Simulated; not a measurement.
# LiC: further runs on the relaxed cell, part 3 of 4

Aim: for LiC, relax it again with other functionals.

DFT PBE, scalar-relativistic, plane waves, PAW. Steps at another level of theory say so in their titles or inputs.

### 4 The cell under PBE+D3(BJ)

input.yaml reads:

```yaml
crystal:
  lattice:
    - [-1.8143113561, 2.415191453, 2.6848474927]
    - [1.8143113561, -2.415191453, 2.6848474927]
    - [1.8143113561, 2.415191453, -2.6848474927]
  atoms:
    - { symbol: Li, position: [0.7380414737, 0.2380414737, 0.5] }
    - { symbol: Li, position: [0.2619585263, 0.7619585263, 0.5] }
    - { symbol: C, position: [0.1301989198, 0.0, 0.1301989198] }
    - { symbol: C, position: [0.8698010802, 0.0, 0.8698010802] }
basis:
  ecutwfc: 420
kpoints:
  mp_grid: { grid: [8, 8, 8] }
hamiltonian:
  xc: pbe
  dispersion: d3bj
scf:
  occupations: { method: gaussian, width: 0.02 }
output:
  forces: true
  stress: true
  eigenvalues: true
relax:
  adjacent_minimum: "off"
  f_tol: 0.005
  max_steps: 50
  cell: { stress_tol: 0.05 }
```

Run with:

```sh
$ dft run input.yaml --threads 1 --pin off --max-ram 2560MiB --backend cpu --events-out ev --progress --plain --runs-dir out
```

The log of the run:

```text
Warning: RAYON_NUM_THREADS=1 ignored (pool sized by the plan → 1); use --threads N
Engine: dft, x86_64-unknown-linux-gnu
Pseudopotentials: kind: paw
Pseudopotential: Li, paw, valence charge 3, recommended cutoff 420 eV (normal), Li.paw
Pseudopotential: C, paw, valence charge 4, recommended cutoff 420 eV (normal), C.paw
Functional definition: PBE
  parameter kappa = 0.804
  parameter beta = 0.06672455060314922
  exchange = pbe_x(kappa = kappa, mu = beta*pi^2/3)
  correlation = pbe_c(beta = beta)
Crystal: 4 atoms, lattice volume = 47.059 Å³
Basis set: ecut = 420 eV, 911 PW (Γ), exchange–correlation on 60×60×60 points (8 copies of the dense FFT grid, shifted against one another)
Bands: 11, of which v1, the nominal top of the filled ones, is band 7 counted from 1 (6 counted from 0)
Symmetry: 8 space group operations
Space group: Immm (ITA 71), of the structure as read, at distance tolerance 3.6e-5 Å
k-points: 95 of 512
Non-local potential: Li, projectors of the file, l = 0: 3, l = 1: 2, l = 2: 1
Non-local potential: C, projectors of the file, l = 0: 2, l = 1: 2, l = 2: 1
PAW form: soft (Blöchl's): semilocal exchange-correlation on the pseudo side does not see the compensation charge
PAW one-centre angular grid: Li, 110 points (default); XC on 64 Gauss nodes
PAW one-centre angular grid: C, 110 points (default); XC on 64 Gauss nodes
Initial density: superposition of atomic densities (neutral atoms: chi_scale 0, normalization atom), corrected by the library's trained network
Initial wavefunctions: pseudopotential atomic-orbital guess
Functional: x = pbe(κ = 0.804, μ = 0.2195149727645171), c = pbe(β = 0.06672455060314922)
SCF iter   1: F=—  HF=-911.916488 eV  |F-HF|=—  |Δ(HF+E_count)|=         —  Δρ=1.25e-3  dr2=3.22e-4  ethr=1.77e-3  ⟨swp⟩=5.5  Hψ=5790  notcnv=0
preconditioner: auto → none  [insulator: Δε(μ)=3.312 eV  Ē_g=11.039 eV  σ=0.020 eV  W_gap=1.00  n_scr=12 (ndim 8)  ℏωp=17.1 eV  f_vac=0.013  D(μ)=0.00/eV (n_scr^D=0)  ε∞_Penn≈3.4]
SCF iter   2: F=—  HF=-911.919389 eV  |F-HF|=—  |Δ(HF+E_count)|=   2.90e-3  Δρ=6.49e-4  dr2=7.47e-5  ethr=2.30e-6  ⟨swp⟩=2.6  Hψ=2757  notcnv=0
SCF iter   3: F=—  HF=-911.920223 eV  |F-HF|=—  |Δ(HF+E_count)|=   8.33e-4  Δρ=2.12e-4  dr2=2.62e-5  ethr=5.33e-7  ⟨swp⟩=2.0  Hψ=1870  notcnv=0
SCF iter   4: F=—  HF=-911.920256 eV  |F-HF|=—  |Δ(HF+E_count)|=   3.30e-5  Δρ=4.84e-5  dr2=6.59e-7  ethr=1.87e-7  ⟨swp⟩=2.0  Hψ=1425  notcnv=0
iter 5 did not close the SCF: its close was put off for the readings that it lacked (scf_convergence_deferred on its scf_iter line)
SCF iter   5: F=-911.920256 eV  HF=-911.920256 eV  |F-HF|=8.91e-8  |Δ(HF+E_count)|=   1.07e-8  Δρ=1.17e-5  dr2=3.28e-8  ethr=4.71e-9  ⟨swp⟩=2.0  Hψ=1516  notcnv=0
SCF iter   6: F=-911.920256 eV  HF=-911.920256 eV  |F-HF|=1.39e-9  |Δ(HF+E_count)|=   9.78e-8  Δρ=1.54e-6  dr2=6.08e-10  ethr=2.34e-10  ⟨swp⟩=2.9  Hψ=3762  notcnv=0
SCF 1 converged in 6 iterations: F = -911.920256 eV  dr2 = 6.08e-10
relax step   1: F+E_penalty+E_count = -911.92025562 eV  Δ(F+E_penalty+E_count) = +0.000e0 eV  max|allowed force component| = 6.742e-3 eV/Å  Δτ_max = 0.0000 Å  P = -2.365 GPa  Ω = 47.059 Å³  (6 SCF iters, dr2 threshold 1.00e-7 eV, accepted)
Crystal: 4 atoms, lattice volume = 45.556 Å³
Basis set: ecut = 420 eV, 889 PW (Γ), exchange–correlation on 60×60×60 points (8 copies of the dense FFT grid, shifted against one another)
Initial density: handed on by an earlier stage of this run
Initial wavefunctions: those handed on with the density
iter 1 solved again at ethr=3.10e-5 eV; its pass at ethr=3.10e-3 eV (dr2=4.34e-3 eV) is discarded
SCF iter   1: F=—  HF=-911.940012 eV  |F-HF|=—  |Δ(HF+E_count)|=         —  Δρ=2.73e-3  dr2=4.30e-3  ethr=3.10e-5  ⟨swp⟩=1.0  Hψ=7209  notcnv=0
preconditioner: auto → none  [insulator: Δε(μ)=3.275 eV  Ē_g=11.185 eV  σ=0.020 eV  W_gap=1.00  n_scr=12 (ndim 8)  ℏωp=17.4 eV  f_vac=0.005  D(μ)=0.00/eV (n_scr^D=0)  ε∞_Penn≈3.4]
SCF iter   2: F=—  HF=-911.938677 eV  |F-HF|=—  |Δ(HF+E_count)|=   1.34e-3  Δρ=8.16e-4  dr2=2.99e-4  ethr=3.07e-5  ⟨swp⟩=2.2  Hψ=1738  notcnv=0
SCF iter   3: F=—  HF=-911.938568 eV  |F-HF|=—  |Δ(HF+E_count)|=   1.09e-4  Δρ=2.00e-4  dr2=1.23e-5  ethr=2.13e-6  ⟨swp⟩=2.2  Hψ=1518  notcnv=0
iter 4 did not close the SCF: its close was put off for the readings that it lacked (scf_convergence_deferred on its scf_iter line)
SCF iter   4: F=-911.938575 eV  HF=-911.938575 eV  |F-HF|=2.77e-7  |Δ(HF+E_count)|=   7.05e-6  Δρ=1.83e-5  dr2=1.69e-7  ethr=8.76e-8  ⟨swp⟩=2.1  Hψ=1446  notcnv=0
iter 5 did not close the SCF: its close was put off for the readings that it lacked (scf_convergence_deferred on its scf_iter line)
SCF iter   5: F=-911.938575 eV  HF=-911.938575 eV  |F-HF|=2.04e-9  |Δ(HF+E_count)|=   3.45e-7  Δρ=2.90e-6  dr2=3.21e-9  ethr=1.21e-9  ⟨swp⟩=2.1  Hψ=1536  notcnv=0
SCF iter   6: F=-911.938575 eV  HF=-911.938575 eV  |F-HF|=2.81e-11  |Δ(HF+E_count)|=   3.18e-9  Δρ=3.94e-7  dr2=6.79e-11  ethr=2.29e-11  ⟨swp⟩=1.6  Hψ=3203  notcnv=0
SCF 2 converged in 6 iterations: F = -911.938575 eV  dr2 = 6.79e-11
relax step   2: F+E_penalty+E_count = -911.93857505 eV  Δ(F+E_penalty+E_count) = -1.832e-2 eV  max|allowed force component| = 2.747e-2 eV/Å  Δτ_max = 0.0038 Å  P = -1.108 GPa  Ω = 45.556 Å³  energy of the carried Pulay correction = +1.979e-3 eV  (6 SCF iters, dr2 threshold 4.00e-7 eV, accepted)
Crystal: 4 atoms, lattice volume = 44.342 Å³
Basis set: ecut = 420 eV, 855 PW (Γ), exchange–correlation on 60×60×60 points (8 copies of the dense FFT grid, shifted against one another)
iter 1 solved again at ethr=2.50e-5 eV; its pass at ethr=3.10e-3 eV (dr2=3.50e-3 eV) is discarded
SCF iter   1: F=—  HF=-911.945353 eV  |F-HF|=—  |Δ(HF+E_count)|=         —  Δρ=2.42e-3  dr2=3.49e-3  ethr=2.50e-5  ⟨swp⟩=1.0  Hψ=7215  notcnv=0
preconditioner: auto → none  [insulator: Δε(μ)=3.225 eV  Ē_g=11.299 eV  σ=0.020 eV  W_gap=1.00  n_scr=12 (ndim 8)  ℏωp=17.6 eV  f_vac=0.005  D(μ)=0.00/eV (n_scr^D=0)  ε∞_Penn≈3.4]
SCF iter   2: F=—  HF=-911.944229 eV  |F-HF|=—  |Δ(HF+E_count)|=   1.12e-3  Δρ=6.60e-4  dr2=1.98e-4  ethr=2.49e-5  ⟨swp⟩=2.1  Hψ=1728  notcnv=0
SCF iter   3: F=—  HF=-911.944132 eV  |F-HF|=—  |Δ(HF+E_count)|=   9.70e-5  Δρ=1.78e-4  dr2=9.54e-6  ethr=1.41e-6  ⟨swp⟩=2.2  Hψ=1440  notcnv=0
iter 4 did not close the SCF: its close was put off for the readings that it lacked (scf_convergence_deferred on its scf_iter line)
SCF iter   4: F=-911.944136 eV  HF=-911.944136 eV  |F-HF|=1.28e-7  |Δ(HF+E_count)|=   4.22e-6  Δρ=1.31e-5  dr2=7.26e-8  ethr=6.82e-8  ⟨swp⟩=2.2  Hψ=1475  notcnv=0
iter 5 did not close the SCF: its close was put off for the readings that it lacked (scf_convergence_deferred on its scf_iter line)
SCF iter   5: F=-911.944136 eV  HF=-911.944136 eV  |F-HF|=7.18e-10  |Δ(HF+E_count)|=   1.60e-7  Δρ=1.98e-6  dr2=1.32e-9  ethr=5.18e-10  ⟨swp⟩=2.3  Hψ=1669  notcnv=0
SCF iter   6: F=-911.944136 eV  HF=-911.944136 eV  |F-HF|=1.26e-11  |Δ(HF+E_count)|=   1.13e-9  Δρ=2.78e-7  dr2=3.02e-11  ethr=9.44e-12  ⟨swp⟩=1.4  Hψ=2998  notcnv=0
SCF 3 converged in 6 iterations: F = -911.944136 eV  dr2 = 3.02e-11
relax step   3: F+E_penalty+E_count = -911.94413619 eV  Δ(F+E_penalty+E_count) = -5.561e-3 eV  max|allowed force component| = 9.554e-3 eV/Å  Δτ_max = 0.0041 Å  P = +0.094 GPa  Ω = 44.342 Å³  energy of the carried Pulay correction = +3.624e-3 eV  (6 SCF iters, dr2 threshold 4.00e-7 eV, accepted)
Crystal: 4 atoms, lattice volume = 44.438 Å³
Basis set: ecut = 420 eV, 871 PW (Γ), exchange–correlation on 60×60×60 points (8 copies of the dense FFT grid, shifted against one another)
iter 1 solved again at ethr=2.83e-7 eV; its pass at ethr=3.10e-3 eV (dr2=3.97e-5 eV) is discarded
SCF iter   1: F=—  HF=-911.944120 eV  |F-HF|=—  |Δ(HF+E_count)|=         —  Δρ=2.40e-4  dr2=3.79e-5  ethr=2.83e-7  ⟨swp⟩=2.8  Hψ=6803  notcnv=0
preconditioner: auto → none  [insulator: Δε(μ)=3.198 eV  Ē_g=11.266 eV  σ=0.020 eV  W_gap=1.00  n_scr=12 (ndim 8)  ℏωp=17.6 eV  f_vac=0.008  D(μ)=0.00/eV (n_scr^D=0)  ε∞_Penn≈3.4]
SCF iter   2: F=—  HF=-911.944051 eV  |F-HF|=—  |Δ(HF+E_count)|=   6.84e-5  Δρ=6.62e-5  dr2=1.77e-6  ethr=2.71e-7  ⟨swp⟩=2.0  Hψ=1392  notcnv=0
SCF iter   3: F=—  HF=-911.944050 eV  |F-HF|=—  |Δ(HF+E_count)|=   1.10e-6  Δρ=2.01e-5  dr2=8.44e-8  ethr=1.27e-8  ⟨swp⟩=2.0  Hψ=1426  notcnv=0
iter 4 did not close the SCF: its close was put off for the readings that it lacked (scf_convergence_deferred on its scf_iter line)
SCF iter   4: F=-911.944050 eV  HF=-911.944050 eV  |F-HF|=7.55e-10  |Δ(HF+E_count)|=   5.72e-8  Δρ=1.34e-6  dr2=4.82e-10  ethr=6.03e-10  ⟨swp⟩=2.2  Hψ=1514  notcnv=0
iter 5 did not close the SCF: its close was put off for the readings that it lacked (scf_convergence_deferred on its scf_iter line)
SCF iter   5: F=-911.944050 eV  HF=-911.944050 eV  |F-HF|=1.21e-11  |Δ(HF+E_count)|=  9.91e-10  Δρ=1.80e-7  dr2=1.48e-11  ethr=3.44e-12  ⟨swp⟩=2.1  Hψ=1662  notcnv=0
SCF iter   6: F=-911.944050 eV  HF=-911.944050 eV  |F-HF|=4.55e-13  |Δ(HF+E_count)|=  1.57e-11  Δρ=2.76e-8  dr2=2.07e-13  ethr=1.00e-12  ⟨swp⟩=1.2  Hψ=2535  notcnv=0
SCF 4 converged in 6 iterations: F = -911.944050 eV  dr2 = 2.07e-13
relax step   4: F+E_penalty+E_count = -911.94405030 eV  Δ(F+E_penalty+E_count) = +8.589e-5 eV  max|allowed force component| = 2.018e-3 eV/Å  Δτ_max = 0.0020 Å  P = -0.002 GPa  Ω = 44.438 Å³  energy of the carried Pulay correction = +3.492e-3 eV  (6 SCF iters, dr2 threshold 3.22e-8 eV, accepted)
Basis set: ecut = 420 eV, 871 PW (Γ), exchange–correlation on 54×54×54 points (8 copies of the dense FFT grid, shifted against one another)
Initial wavefunctions: pseudopotential atomic-orbital guess (no wavefunctions were taken with the density)
iter 1 solved again at ethr=1.67e-7 eV; its pass at ethr=3.10e-3 eV (dr2=2.33e-5 eV) is discarded
SCF iter   1: F=—  HF=-911.941281 eV  |F-HF|=—  |Δ(HF+E_count)|=         —  Δρ=1.80e-4  dr2=2.15e-6  ethr=1.67e-7  ⟨swp⟩=3.8  Hψ=8840  notcnv=0
preconditioner: auto → none  [insulator: Δε(μ)=3.199 eV  Ē_g=11.268 eV  σ=0.020 eV  W_gap=1.00  n_scr=12 (ndim 8)  ℏωp=17.6 eV  f_vac=0.008  D(μ)=0.00/eV (n_scr^D=0)  ε∞_Penn≈3.4]
SCF iter   2: F=—  HF=-911.941393 eV  |F-HF|=—  |Δ(HF+E_count)|=   1.13e-4  Δρ=8.94e-5  dr2=4.23e-7  ethr=1.54e-8  ⟨swp⟩=2.0  Hψ=1710  notcnv=0
SCF iter   3: F=—  HF=-911.941396 eV  |F-HF|=—  |Δ(HF+E_count)|=   3.03e-6  Δρ=1.22e-5  dr2=7.75e-9  ethr=3.02e-9  ⟨swp⟩=2.0  Hψ=1520  notcnv=0
SCF iter   4: F=—  HF=-911.941397 eV  |F-HF|=—  |Δ(HF+E_count)|=   5.23e-8  Δρ=9.76e-7  dr2=1.06e-10  ethr=5.53e-11  ⟨swp⟩=2.0  Hψ=1520  notcnv=0
iter 5 did not close the SCF: its close was put off for the readings that it lacked (scf_convergence_deferred on its scf_iter line)
SCF iter   5: F=-911.941397 eV  HF=-911.941397 eV  |F-HF|=1.48e-12  |Δ(HF+E_count)|=  3.00e-10  Δρ=7.52e-8  dr2=2.56e-12  ethr=1.00e-12  ⟨swp⟩=2.0  Hψ=1530  notcnv=0
SCF iter   6: F=-911.941397 eV  HF=-911.941397 eV  |F-HF|=3.41e-13  |Δ(HF+E_count)|=  6.82e-13  Δρ=1.29e-8  dr2=2.68e-14  ethr=1.00e-12  ⟨swp⟩=3.0  Hψ=3457  notcnv=0
SCF 5 converged in 6 iterations: F = -911.941397 eV  dr2 = 2.68e-14
relax step   5: F+E_penalty+E_count = -911.94139654 eV  Δ(F+E_penalty+E_count) = +2.654e-3 eV  max|allowed force component| = 2.167e-3 eV/Å  Δτ_max = 0.0000 Å  P = -0.097 GPa  Ω = 44.438 Å³  stress off target by 1.08e-1 GPa  SCF on the basis re-selected at this cell (its energy is not comparable with the rows above)  (6 SCF iters)
basis re-selected at this cell: Δ(F+E_penalty+E_count) = +2.654e-3 eV, ΔP = -0.095 GPa vs the last step (what re-selecting the basis moved, of the pressure what is left beyond the Pulay correction that the steps carried, after the strain that the cell walked since its last selection, with what the two solves' SCF thresholds leave and, on support functions, any second-order correction that the steps lacked; it is no measure of the basis error at this ecutwfc). The dense FFT grid was sized anew with the basis: this SCF ran on 27×27×27 points, the steps before it on 30×30×30, so part of this shift can come from that change (see relax.cell in the input reference). This SCF's stress stands 1.08e-1 GPa from its target on what of the cell is left free (relax.cell.stress_tol is 5.00e-2 GPa) and its largest allowed force component is 2.17e-3 eV/Å (relax.f_tol is 5.00e-3 eV/Å): not within both, so this SCF does not close the relaxation
Crystal: 4 atoms, lattice volume = 44.335 Å³
Basis set: ecut = 420 eV, 855 PW (Γ), exchange–correlation on 54×54×54 points (8 copies of the dense FFT grid, shifted against one another)
iter 1 solved again at ethr=1.89e-7 eV; its pass at ethr=3.10e-3 eV (dr2=2.64e-5 eV) is discarded
SCF iter   1: F=—  HF=-911.941471 eV  |F-HF|=—  |Δ(HF+E_count)|=         —  Δρ=2.00e-4  dr2=2.40e-5  ethr=1.89e-7  ⟨swp⟩=2.2  Hψ=6695  notcnv=0
preconditioner: auto → none  [insulator: Δε(μ)=3.197 eV  Ē_g=11.280 eV  σ=0.020 eV  W_gap=1.00  n_scr=12 (ndim 8)  ℏωp=17.6 eV  f_vac=0.008  D(μ)=0.00/eV (n_scr^D=0)  ε∞_Penn≈3.4]
SCF iter   2: F=—  HF=-911.941570 eV  |F-HF|=—  |Δ(HF+E_count)|=   9.89e-5  Δρ=5.74e-5  dr2=1.47e-6  ethr=1.72e-7  ⟨swp⟩=2.0  Hψ=1398  notcnv=0
SCF iter   3: F=—  HF=-911.941569 eV  |F-HF|=—  |Δ(HF+E_count)|=   2.33e-7  Δρ=1.57e-5  dr2=7.11e-8  ethr=1.05e-8  ⟨swp⟩=2.1  Hψ=1454  notcnv=0
iter 4 did not close the SCF: its close was put off for the readings that it lacked (scf_convergence_deferred on its scf_iter line)
SCF iter   4: F=-911.941569 eV  HF=-911.941569 eV  |F-HF|=1.27e-9  |Δ(HF+E_count)|=   3.51e-8  Δρ=1.30e-6  dr2=7.88e-10  ethr=5.08e-10  ⟨swp⟩=2.0  Hψ=1426  notcnv=0
iter 5 did not close the SCF: its close was put off for the readings that it lacked (scf_convergence_deferred on its scf_iter line)
SCF iter   5: F=-911.941569 eV  HF=-911.941569 eV  |F-HF|=1.71e-11  |Δ(HF+E_count)|=   1.58e-9  Δρ=2.74e-7  dr2=2.51e-11  ethr=5.63e-12  ⟨swp⟩=2.2  Hψ=1616  notcnv=0
SCF iter   6: F=-911.941569 eV  HF=-911.941569 eV  |F-HF|=7.96e-13  |Δ(HF+E_count)|=  2.41e-11  Δρ=3.43e-8  dr2=3.86e-13  ethr=1.00e-12  ⟨swp⟩=1.5  Hψ=2722  notcnv=0
SCF 6 converged in 6 iterations: F = -911.941569 eV  dr2 = 3.86e-13
relax step   6: F+E_penalty+E_count = -911.94156947 eV  Δ(F+E_penalty+E_count) = -1.729e-4 eV  max|allowed force component| = 6.570e-4 eV/Å  Δτ_max = 0.0003 Å  P = +0.004 GPa  Ω = 44.335 Å³  energy of the carried Pulay correction = +1.403e-4 eV  (6 SCF iters, dr2 threshold 2.92e-8 eV, accepted)
iter 1 solved again at ethr=1.21e-7 eV; its pass at ethr=3.10e-3 eV (dr2=1.69e-5 eV) is discarded
SCF iter   1: F=—  HF=-911.941307 eV  |F-HF|=—  |Δ(HF+E_count)|=         —  Δρ=1.02e-5  dr2=8.35e-9  ethr=1.21e-7  ⟨swp⟩=3.9  Hψ=8933  notcnv=0
preconditioner: auto → none  [insulator: Δε(μ)=3.194 eV  Ē_g=11.278 eV  σ=0.020 eV  W_gap=1.00  n_scr=12 (ndim 8)  ℏωp=17.6 eV  f_vac=0.008  D(μ)=0.00/eV (n_scr^D=0)  ε∞_Penn≈3.4]
SCF iter   2: F=—  HF=-911.941414 eV  |F-HF|=—  |Δ(HF+E_count)|=   1.07e-4  Δρ=5.40e-6  dr2=2.12e-9  ethr=5.97e-11  ⟨swp⟩=3.3  Hψ=2333  notcnv=0
SCF iter   3: F=—  HF=-911.941414 eV  |F-HF|=—  |Δ(HF+E_count)|=   7.66e-9  Δρ=2.65e-6  dr2=4.61e-10  ethr=1.51e-11  ⟨swp⟩=2.4  Hψ=1571  notcnv=0
iter 4 did not close the SCF: its close was put off for the readings that it lacked (scf_convergence_deferred on its scf_iter line)
SCF iter   4: F=-911.941414 eV  HF=-911.941414 eV  |F-HF|=1.66e-11  |Δ(HF+E_count)|=   2.72e-9  Δρ=2.36e-7  dr2=9.84e-12  ethr=3.29e-12  ⟨swp⟩=2.1  Hψ=1594  notcnv=0
iter 5 did not close the SCF: its close was put off for the readings that it lacked (scf_convergence_deferred on its scf_iter line)
SCF iter   5: F=-911.941414 eV  HF=-911.941414 eV  |F-HF|=3.41e-13  |Δ(HF+E_count)|=  2.09e-11  Δρ=3.94e-8  dr2=1.71e-13  ethr=1.00e-12  ⟨swp⟩=1.0  Hψ=1045  notcnv=0
iter 6 did not close the SCF: its close was put off for the readings that it lacked (scf_convergence_deferred on its scf_iter line)
SCF iter   6: F=-911.941414 eV  HF=-911.941414 eV  |F-HF|=0.00e0  |Δ(HF+E_count)|=  1.14e-13  Δρ=1.25e-8  dr2=3.72e-14  ethr=1.00e-12  ⟨swp⟩=1.0  Hψ=1045  notcnv=0
iter 7 did not close the SCF: its close was put off for the readings that it lacked (scf_convergence_deferred on its scf_iter line)
SCF iter   7: F=-911.941414 eV  HF=-911.941414 eV  |F-HF|=0.00e0  |Δ(HF+E_count)|=    0.00e0  Δρ=2.55e-9  dr2=1.07e-15  ethr=1.00e-12  ⟨swp⟩=1.0  Hψ=1045  notcnv=0
SCF iter   8: F=-911.941414 eV  HF=-911.941414 eV  |F-HF|=2.27e-13  |Δ(HF+E_count)|=  2.27e-13  Δρ=2.70e-9  dr2=1.78e-15  ethr=1.00e-12  ⟨swp⟩=2.0  Hψ=2841  notcnv=0
SCF 7 converged in 8 iterations: F = -911.941414 eV  dr2 = 1.78e-15
relax step   7: F+E_penalty+E_count = -911.94141376 eV  Δ(F+E_penalty+E_count) = +1.557e-4 eV  max|allowed force component| = 6.644e-4 eV/Å  Δτ_max = 0.0000 Å  P = +0.001 GPa  Ω = 44.335 Å³  stress off target by 2.13e-3 GPa  SCF on the basis re-selected at this cell (its energy is not comparable with the rows above)  (8 SCF iters)
basis re-selected at this cell: Δ(F+E_penalty+E_count) = +1.557e-4 eV, ΔP = -0.002 GPa vs the last step (what re-selecting the basis moved, of the pressure what is left beyond the Pulay correction that the steps carried, after the strain that the cell walked since its last selection, with what the two solves' SCF thresholds leave and, on support functions, any second-order correction that the steps lacked; it is no measure of the basis error at this ecutwfc). This SCF's stress stands 2.13e-3 GPa from its target on what of the cell is left free (relax.cell.stress_tol is 5.00e-2 GPa) and its largest allowed force component is 6.64e-4 eV/Å (relax.f_tol is 5.00e-3 eV/Å): within both
SCF converged after 8 iterations
Free energy (F): -911.941414 eV
Harris-Foulkes:  -911.941414 eV  (|F-HF|=2.27e-13)
Internal energy: -911.941414 eV  (E = F + TS)
E sigma→0 (E₀):  -911.941414 eV
Fermi energy:    3.017855 eV
--- Per-component energies (eV) ---
  E_band       = -190.108335
  E_kinetic    = 219.324071
  E_local      = -517.413958  (includes V_loc(G=0)·N_el)
  E_nonlocal   = -9.747682
  E_hartree    = 150.777665
  E_xc         = -117.081278
  E_vxc        = -145.810061  (∫ρ·V_xc dr)
  E_paw        = -240.001465  (= ΣΔE_a)
  E_vpaw       = -38.016063  (= ΣTr[D̂ρ^β])
  E_aug_tail   = 0.000028  (compensation charges beyond the density's cutoff)
  E_ewald      = -397.094799
  E_disp       = -0.703996  (pairwise vdW)
  E_smearing   = -0.000000  (= −TS)
  E_closure    = -0.000000  (closes the sum)
  Σ components = -911.941414   (vs F -911.941414, Δ=0.00e0)
--- Forces (eV/Å), atoms counted from 1 ---
  atom   1  Li     0.00000000     0.00000000     0.00066440
  atom   2  Li     0.00000000     0.00000000    -0.00066440
  atom   3  C      0.00000000    -0.00047581     0.00000000
  atom   4  C      0.00000000     0.00047581     0.00000000
  max |Σ_I F_I| component: 1.08e-19 eV/Å
--- Stress (GPa, compression-positive) ---
        0.001086       0.000000       0.000000
        0.000000       0.002130       0.000000
        0.000000       0.000000       0.000610
  P = ⅓ Tr σ = 0.0013 GPa (0.013 kbar)
--- Band table (eV; the first three rows and the last of 95) ---
  k-point 0: bands = ["-41.6426", "-41.5867", "-10.8546", "-0.7715", "-0.4920", "1.0806", "1.2134", "4.6150", "7.9439", "9.5405", "11.5334"]
  k-point 1: bands = ["-41.6408", "-41.5879", "-10.8036", "-1.2626", "-0.0026", "0.8579", "0.9960", "4.9764", "7.4075", "9.8313", "11.2442"]
  k-point 2: bands = ["-41.6366", "-41.5906", "-10.6757", "-1.7004", "0.0048", "0.4211", "0.9399", "5.7937", "6.2108", "10.3860", "11.5594"]
  k-point 94: bands = ["-41.6219", "-41.6046", "-10.4920", "-2.7203", "-0.7680", "0.2911", "0.5222", "8.8252", "9.2477", "9.2530", "11.2601"]
--- Relaxed structure (5 steps of the walk, 5 accepted, 2 SCFs on fresh bases) ---
  F+E_penalty+E_count = -911.94141376 eV   max|allowed force component| = 6.644e-4 eV/Å   (the final SCF, on the basis selected at the relaxed cell)
  cell:  # Å, volume = 44.3349 Å³
    - [-1.7675117859288738, 2.388026563851596, 2.6259355719805435]
    - [1.7675117859288738, -2.388026563851596, 2.6259355719805435]
    - [1.7675117859288738, 2.388026563851596, -2.6259355719805435]
  atoms:
    - { symbol: Li, position: [0.7380814961682454, 0.23808149616824548, 0.49999999999999994] }
    - { symbol: Li, position: [0.2619185038317545, 0.7619185038317546, 0.49999999999999994] }
    - { symbol: C, position: [0.13144877555897713, 2.2840236462214636e-33, 0.13144877555897713] }
    - { symbol: C, position: [0.8685512244410232, -3.883375130898574e-32, 0.8685512244410232] }
```

It took 55 s on 1 thread of Intel Xeon at 2.50GHz (Skylake/Cascade Lake), shared host; peak memory 0.38 GiB.

The steps of the relaxation:

| step | energy from step 1 (eV/cell) | largest force component (eV/Å) | pressure (GPa) | volume (Å³) |
| --- | --- | --- | --- | --- |
| 1 | 0.0000 | 0.0067 | -2.37 | 47.06 |
| 2 | -0.0183 | 0.0275 | -1.11 | 45.56 |
| 3 | -0.0239 | 0.0096 | 0.09 | 44.34 |
| 4 | -0.0238 | 0.0020 | 0.00 | 44.44 |
| 5 | -0.0211 | 0.0022 | -0.10 | 44.44 |
| 6 | -0.0213 | 0.0007 | 0.00 | 44.33 |
| 7 | -0.0212 | 0.0007 | 0.00 | 44.33 |

Step 1 is the start. Steps 5, 7 each repeat the geometry before them on a plane-wave basis chosen anew, so the energy can jump there without any move.

Lengths and angles in the start's conventional setting:

|  | before | after | change |
| --- | --- | --- | --- |
| a (Å) | 3.629 | 3.535 | -2.6 % |
| b (Å) | 4.830 | 4.776 | -1.1 % |
| c (Å) | 5.370 | 5.252 | -2.2 % |
| volume (Å³/atom) | 11.76 | 11.08 | -5.8 % |
| shortest distance (Å) | 1.258 | 1.256 | -0.2 % |
| space group (0.01 Å) | Immm | Immm | same |

The run keeps the 8 symmetry operations of the start, so it could not have lowered the symmetry.

(Part 3 of 4 ends here.)
